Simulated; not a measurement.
## Equation of state of HfIr3

Space group Pm-3m (No. 221). a = 3.926 Å, b = 3.926 Å, c = 3.926 Å, α = 90.00°, β = 90.00°, γ = 90.00°
| atom | site | symmetry | x | y | z |
| --- | --- | --- | --- | --- | --- |
| Hf | 1a | m-3m | 0.0000 | 0.0000 | 0.0000 |
| Ir | 3c | 4/mm.m | 0.0000 | 0.5000 | 0.5000 |

The runs use the primitive cell with vectors (3.926, 0.000, 0.000), (0.000, 3.926, 0.000), (0.000, 0.000, 3.926) Å, to which the k mesh refers.

The geometry is COD entry 1522740, unchecked; take it as a test cell.

Spin polarisation is left out, and whether a magnetic state lies lower isn't shown here.

No spin–orbit coupling, which matters for the heavy atoms here.

Methods: DFT, LDA, all-electron LAPW, scalar-relativistic; DFT, LDA, PAW with the program's default frozen-core files, scalar-relativistic.

For LAPW: a Γ-centred 11×11×11 k mesh, Fermi–Dirac smearing of 0.05 eV, basis error target 1 meV/atom, no spin polarisation. PAW takes a cutoff of 420 eV at this cell (files made with PBE, cores remade for this functional). The runs share mesh, smearing and spin set-up. Plane-wave (PAW) pressures include the program's estimate of the Pulay term.

The cell above is scaled evenly, with fractional coordinates and shape held.

```csv
V/V(cell),V (Å³/atom),"P, LAPW (GPa)","P, PAW (GPa)","free energy over the lowest listed, PAW (meV/atom)"
0.9400,14.221,?,?,?
0.9600,14.523,6.93,6.89,6.3
0.9800,14.826,-0.05,-0.09,0.0
0.9900,14.977,-3.25,-3.29,1.6
1.0000,15.128,-6.26,-6.30,6.2
1.0100,15.280,-9.10,-9.14,13.5
1.0200,15.431,-11.78,-11.82,23.4
1.0400,15.733,-16.69,-16.73,50.4
1.0600,16.036,-21.05,-21.09,86.2
```

Question: Fill in the row V/V(cell) = 0.9400.

Answer: P, LAPW (GPa) = 14.77, P, PAW (GPa) = 14.73, free energy over the lowest listed, PAW (meV/atom) = 26.6.

Question: What do Birch–Murnaghan fits to the pressures give?

Answer: LAPW: V0 = 14.82 Å³/atom, B0 = 323 GPa, B0′ = 4.7; PAW: V0 = 14.82 Å³/atom, B0 = 323 GPa, B0′ = 4.8.

PAW's V0 lies -0.01 % from the all-electron value and its B0 0.1 %. Symmetry fixes shape and coordinates here, so this is the relaxed modulus.

Run times: 18 timed runs behind this (inputs of 4 atoms) took 5.8 s to 3.1 min of wall time each (median 57 s), on one thread of Arm Neoverse V2 or Intel Xeon 6975P-C (Granite Rapids). Launch command: `dft run input.yaml --threads 1 --pin off --max-ram 4096MiB --backend cpu --events-out ev --progress --plain --runs-dir out`. The hosts were shared, so the times are rough. The program was a development build.
